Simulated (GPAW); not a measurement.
The system is LiO.

```
O Li
1.0
     2.67161    0.00000    0.00000
     0.00000    2.67161    0.00000
     0.00000    0.00000    2.13188
O Li
1 1
Cartesian
  1.3358 1.3358 1.0659
  0.0000 0.0000 0.0000
```

The cell comes from a database or a generator and needn't be the stable form of this composition.

Base run:

* Program: GPAW 26.7.0
* Functional: BLYP
* Potentials or basis: PAW data sets generated in the run's folder for this functional
* Cutoff: 800 eV
* Basis: pw
* k mesh: 10 × 10 × 12
* Occupations: fermi-dirac, width 0.05 eV
* Spin: no spin polarisation

Its results: pressure 0.7 GPa.

Problem. The run is repeated on the same cell with these changes: functional from BLYP to LDA; potentials or basis from PAW data sets generated in the run's folder for this functional to the program's PAW data sets (release 1.2.1) made for this functional. What comes out?

Solution. Pressure -8.7 GPa.

Caveats: an odd number of electrons without spin polarisation forces a metal; a magnetic or distorted state may lie lower.

Not every run made on this cell is shown here.

Wall times with 2 atoms in the input: BLYP band structure, 14 s; LDA band structure, 14 s. They ran on one thread of Intel Xeon 6975P-C (Granite Rapids). Each time covers all that its run computed. The hosts were shared with other jobs, which can slow a run.
